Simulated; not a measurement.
## NaCoO$_{2}$: computed properties

Computed with DFT PBE, scalar-relativistic, plane waves, PAW.

Plane waves to 420 eV, a k mesh through Γ of 12×12×12 on the computed 4-atom cell and Gaussian smearing (0.02 eV); no spin polarisation.

The structure is relaxed at this level of theory with its symmetry kept. Whether it is the stable form of this composition wasn't checked.

It takes space group R-3m (No. 166, trigonal). The conventional cell has a = 2.927 Å, b = 2.927 Å, c = 15.595 Å, α = 90.00°, β = 90.00°, γ = 120.00°. Around Na (site symmetry -3m) lie 6 O at 2.34 Å. Co (site symmetry -3m) has 6 O at 1.95 Å as nearest neighbours. Around O (site symmetry 3m) lie 3 Co at 1.95 Å.

```
Volume per atom                                                                                                                             : 9.64 Å³
Formation energy from the elements' standard states (uncorrected)                                                                           : -1.304 eV/atom
Kohn–Sham band gap                                                                                                                          : 0.90 eV, indirect from (0.375, 0.375, -0.464) to (0.234, 0.234, -0.495) (the valley at (0.286, 0.000, 0.000) lies within 0.03 eV, so the order isn't resolved)
Löwdin character of the top 1 eV of the valence band                                                                                        : Co 3d 86 %, O 2p 13 %
Löwdin character of the lowest 1 eV of the conduction band                                                                                  : Co 3d 61 %, O 2p 34 % (semilocal functionals without a Hubbard U place empty 3d levels too low)
Electron masses at the edge by Cartesian direction of the standard setting (m_e; degenerate bands sorted by energy; no spin-orbit coupling) : x: 1.6; y: 0.72; z: 1.5
Hole masses at the edge by Cartesian direction of the standard setting (m_e; degenerate bands sorted by energy; no spin-orbit coupling)     : x: 12; y: 2.5; z: 4.8
Bulk modulus                                                                                                                                : 136 GPa
Its pressure derivative                                                                                                                     : 4.6
Electronic dielectric constant xx, yy, zz of the standard setting (independent particles)                                                   : 9.9, 9.9, 5.7
Bader charges (e)                                                                                                                           : Na (1 in the cell) 0.85, Co (1 in the cell) 1.31, O (2 in the cell) -1.08
```

A ferromagnetic start lost its moments in a first run, so spin was left out; other magnetic orders weren't tried.

Cost: 12 runs of about 9.4 core-minutes in all, on Arm Neoverse V2 (shared hosts).